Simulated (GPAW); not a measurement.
MgBr2:

```
Br Mg
1.0
     3.81000    0.00000    0.00000
    -1.90500    3.29956    0.00000
     0.00000    0.00000    6.26000
Br Mg
2 1
Direct
  0.66667 0.33333 0.75000
  0.33333 0.66667 0.25000
  0.00000 0.00000 0.00000
```

Base run:

- Program: GPAW 26.7.0
- Functional: PBEsol
- Potentials or basis: PAW data sets generated in the run's folder for this functional
- Cutoff: 800 eV
- Basis: pw
- k mesh: 7 × 7 × 4
- Occupations: fermi-dirac, width 0.05 eV
- Spin: no spin polarisation

Its results: band gap on the k mesh 4.13 eV, direct; pressure -0.9 GPa; largest force 0.398 eV/Å.

Problem. After a change of settings the same cell gave: band gap on the k mesh 3.94 eV, direct; pressure -2.6 GPa; largest force 0.491 eV/Å. Which change was it?
A. functional from PBEsol to LDA; potentials or basis from PAW data sets generated in the run's folder for this functional to the program's PAW data sets (release 1.2.1) made for this functional
B. functional from PBEsol to r2SCAN; potentials or basis from PAW data sets generated in the run's folder for this functional to GPAW PAW data sets (gpaw-data 1.2.1)
C. k mesh from 7 × 7 × 4 to 8 × 8 × 5

Solution. A.

Caveats: the cell's inner coordinates are idealised or old, which leaves forces on the atoms; this functional lacks dispersion, which binds the layers, so the pressure and a relaxed spacing across them are unreliable (some runs).

Not every run made on this cell is shown here.

Wall-clock times with 3 atoms in the input: PBEsol band structure, 53 s; LDA band structure, 54 s; PBEsol single point, 91 s; r2SCAN band structure, 5.8 min. They ran on one thread of various Arm Neoverse and Intel Xeon processors. This isn't a like-for-like benchmark. The hosts were shared with other jobs.
